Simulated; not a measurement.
**How far is PAW off for YAs?**

```xyz
2
Lattice="-0.0579 2.8641 2.8641 2.8641 -0.0579 2.8641 2.8641 2.8641 -0.0579" Properties=species:S:1:pos:R:3 pbc="T T T"
Y     0.0000    0.0000    0.0000
As    2.8351    2.8351    2.8351
```

Atom numbers follow the list: Y1, As2.

The cell is COD entry 9008767, as deposited and not checked against the literature; nothing was relaxed. The listed cell was then made from it by scaling, straining or moving an atom.

Methods: DFT, PBEsol, PAW with the program's default frozen-core files, scalar-relativistic; DFT, PBEsol, all-electron PAW with datasets made for the crystal, scalar-relativistic; DFT, PBEsol, all-electron LAPW, scalar-relativistic.

For PAW: a Γ-centred 12×12×12 k mesh, Fermi–Dirac smearing of 0.05 eV, cutoff 420 eV, no spin polarisation; the PAW files were made with PBE, and the program remakes their frozen cores for this functional. The crystal-made all-electron datasets (AE datasets) take a cutoff of 300 eV at this cell. LAPW targets a basis error of 0.25 meV/atom. The runs share mesh, smearing and spin set-up. Plane-wave (PAW) pressures include the program's estimate of the Pulay term.

Stress and pressure are positive in compression.

The change that made this cell: equal xy, yz and zx engineering shear strains of -2 %.

```json
{"quantity": "pressure (GPa)", "PAW": "-1.56", "AE datasets": "-1.55", "LAPW": "-1.55"}
{"quantity": "stress yz (GPa)", "PAW": "0.76", "AE datasets": "0.76", "LAPW": "0.76"}
{"quantity": "stress xz (GPa)", "PAW": "0.76", "AE datasets": "0.76", "LAPW": "0.76"}
{"quantity": "stress xy (GPa)", "PAW": "0.76", "AE datasets": "0.76", "LAPW": "0.76"}
```

Run times: 3 timed runs behind this (inputs of 2 atoms) took 8.7 to 72 s of wall time each, on one thread of Arm Neoverse V1. Launch command: `dft run input.yaml --threads 1 --pin off --max-ram 3072MiB --backend cpu --events-out ev --progress --plain --runs-dir out`. The hosts were shared with other jobs. The program was a development build.
